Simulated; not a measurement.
The system is YbAs.

```
CELL_PARAMETERS angstrom
0.00000 2.84900 2.84900
2.84900 0.00000 2.84900
2.84900 2.84900 0.00000
ATOMIC_POSITIONS crystal
Yb 0.00000 0.00000 0.00000
As 0.50000 0.50000 0.50000
```

| Quantity | Value |
| --- | --- |
| Program | unnamed code |
| Task | relaxation of cell and atoms |
| Functional | PBEsol |
| Dispersion | D3(BJ) |
| Potentials or basis | built-in PAW |
| Cutoff | 420 eV (not typed: the program's choice for these potentials) |
| k mesh | 8 × 8 × 8 |
| Occupations | fermi-dirac, width 0.05 eV |
| Spin | collinear spin, ferromagnetic start |
| Starting moments | [1.0, 0.0] μB |

At the start: volume 23.12 Å³/atom.

Q: Where does the relaxation end?

A: It ends after 5 steps and the volume is 22.00 Å³/atom (-4.9 %); space group Fm-3m (No. 225, to 0.05 Å); moment 0.00 μB per cell.

The path:
```tsv
step	energy change (eV)	largest force (eV/Å)	volume (Å³)
1	0.0000	0.0000	46.25
2	-0.0102	0.0000	42.39
3	-0.0241	0.0000	44.13
4	-0.0242	0.0000	44.01
5	-0.0239	0.0000	44.01
```

Final structure:
```cif
data_structure
_symmetry_space_group_name_H-M 'P 1'
_symmetry_Int_Tables_number 1
_cell_length_a 3.9629
_cell_length_b 3.9629
_cell_length_c 3.9629
_cell_angle_alpha 60.000
_cell_angle_beta 60.000
_cell_angle_gamma 60.000
_cell_volume 44.01
loop_
_atom_site_label
_atom_site_type_symbol
_atom_site_fract_x
_atom_site_fract_y
_atom_site_fract_z
_atom_site_occupancy
Yb1 Yb 0.00000 0.00000 0.00000 1
As1 As 0.50000 0.50000 0.50000 1
```

Caveat: the plane-wave basis is chosen anew once the cell has moved, so the energies of steps on either side of that aren't comparable; without U or exact exchange the f levels are misplaced, which can close gaps and shift moments and volumes; the PAW data sets come from PBE, with cores solved anew for the run's functional, which leaves a small shift of forces and pressure; the starting moments weren't kept.

The PBEsol+D3(BJ) cell relaxation behind this (2 atoms in its input) took 16 s on 2 threads of Arm Neoverse V1, with a peak memory of 0.37 GiB. The command was `dft run input.yaml --threads 2 --pin off --max-ram 5632MiB --backend cpu --events-out ev --progress --plain --runs-dir out`. The host was shared, so the time is rough. The program was a development build.
